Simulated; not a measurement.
# Where the states of VSe lie

```xyz
4
Lattice="3.5820 0.0000 0.0000 -1.7910 3.1021 0.0000 0.0000 0.0000 5.9920" Properties=species:S:1:pos:R:3 pbc="T T T"
V     0.0000    0.0000    0.0000
V     0.0000    0.0000    2.9960
Se    0.0000    2.0681    1.4980
Se    1.7910    1.0340    4.4940
```

The cell comes from COD entry 1538290, which wasn't checked; take it as a given geometry. It is an old determination, and later ones may differ.

Other magnetic orders may lie lower; this is the state that the run reached.

Level of theory: DFT, PBE, all-electron LAPW, scalar-relativistic.

Sampling and basis: a Γ-centred 11×11×6 k mesh, Fermi–Dirac smearing of 0.08 eV, basis error target 1 meV/atom, spin-polarised from start moments V1 1.5, V2 1.5 μB, ending with a cell moment of 4.08 μB.

States per eV and cell, averaged over 0.6 eV, from -8.2 to 2.4 eV, with energies (bin centres) from the Fermi level; empty bins are left out. The partial columns, the largest 4 alone, are projections on Löwdin-orthogonalised atomic shells (those that the program's projection atoms carry: the occupied ones and, for some elements, an empty d or f shell; other empty shells have no column), summed over atoms of an element and both spins. Weights on diffuse s and p shells depend on that basis and aren't pure angular character.

```json
{"E (eV)": "-8.0", "spin-up": "0.00", "spin-down": "0.00", "V 3d": "0.00", "Se 4p": "0.00", "V 4s": "0.00", "Se 4s": "0.00"}
{"E (eV)": "-7.4", "spin-up": "0.48", "spin-down": "0.09", "V 3d": "0.07", "Se 4p": "0.39", "V 4s": "0.09", "Se 4s": "0.01"}
{"E (eV)": "-6.8", "spin-up": "1.53", "spin-down": "1.05", "V 3d": "0.29", "Se 4p": "1.90", "V 4s": "0.31", "Se 4s": "0.05"}
{"E (eV)": "-6.2", "spin-up": "0.93", "spin-down": "1.42", "V 3d": "0.29", "Se 4p": "1.79", "V 4s": "0.18", "Se 4s": "0.06"}
{"E (eV)": "-5.6", "spin-up": "0.78", "spin-down": "0.68", "V 3d": "0.21", "Se 4p": "1.11", "V 4s": "0.08", "Se 4s": "0.03"}
{"E (eV)": "-5.0", "spin-up": "1.86", "spin-down": "1.26", "V 3d": "0.58", "Se 4p": "2.36", "V 4s": "0.09", "Se 4s": "0.03"}
{"E (eV)": "-4.4", "spin-up": "3.03", "spin-down": "2.91", "V 3d": "1.57", "Se 4p": "4.22", "V 4s": "0.04", "Se 4s": "0.02"}
{"E (eV)": "-3.8", "spin-up": "1.01", "spin-down": "1.76", "V 3d": "0.72", "Se 4p": "1.98", "V 4s": "0.01", "Se 4s": "0.01"}
{"E (eV)": "-3.2", "spin-up": "0.30", "spin-down": "0.61", "V 3d": "0.26", "Se 4p": "0.63", "V 4s": "0.00", "Se 4s": "0.00"}
{"E (eV)": "-2.6", "spin-up": "0.20", "spin-down": "0.19", "V 3d": "0.18", "Se 4p": "0.20", "V 4s": "0.00", "Se 4s": "0.00"}
{"E (eV)": "-2.0", "spin-up": "0.93", "spin-down": "0.03", "V 3d": "0.83", "Se 4p": "0.09", "V 4s": "0.00", "Se 4s": "0.00"}
{"E (eV)": "-1.4", "spin-up": "1.84", "spin-down": "0.20", "V 3d": "1.87", "Se 4p": "0.07", "V 4s": "0.02", "Se 4s": "0.00"}
{"E (eV)": "-0.8", "spin-up": "2.58", "spin-down": "0.70", "V 3d": "2.96", "Se 4p": "0.18", "V 4s": "0.02", "Se 4s": "0.01"}
{"E (eV)": "-0.2", "spin-up": "3.42", "spin-down": "0.86", "V 3d": "3.84", "Se 4p": "0.27", "V 4s": "0.05", "Se 4s": "0.02"}
{"E (eV)": "0.4", "spin-up": "2.09", "spin-down": "1.73", "V 3d": "3.31", "Se 4p": "0.22", "V 4s": "0.08", "Se 4s": "0.04"}
{"E (eV)": "1.0", "spin-up": "2.13", "spin-down": "2.75", "V 3d": "4.04", "Se 4p": "0.44", "V 4s": "0.07", "Se 4s": "0.13"}
{"E (eV)": "1.6", "spin-up": "1.33", "spin-down": "3.76", "V 3d": "4.24", "Se 4p": "0.48", "V 4s": "0.10", "Se 4s": "0.12"}
{"E (eV)": "2.2", "spin-up": "1.82", "spin-down": "2.98", "V 3d": "3.57", "Se 4p": "0.78", "V 4s": "0.14", "Se 4s": "0.12"}
```

Which of the resolved shells contributes most within 0.3 eV of the Fermi level?

V 3d, with 89 % of all states there; Se 4p follows with 6 %.

Where is the centre of the filled V 3d states between -14 eV and the top of the filled states?

-1.95 eV from the Fermi level.

The run behind this (4 atoms in its input) took 74 s on one thread (processor not recorded). The program was a development build.
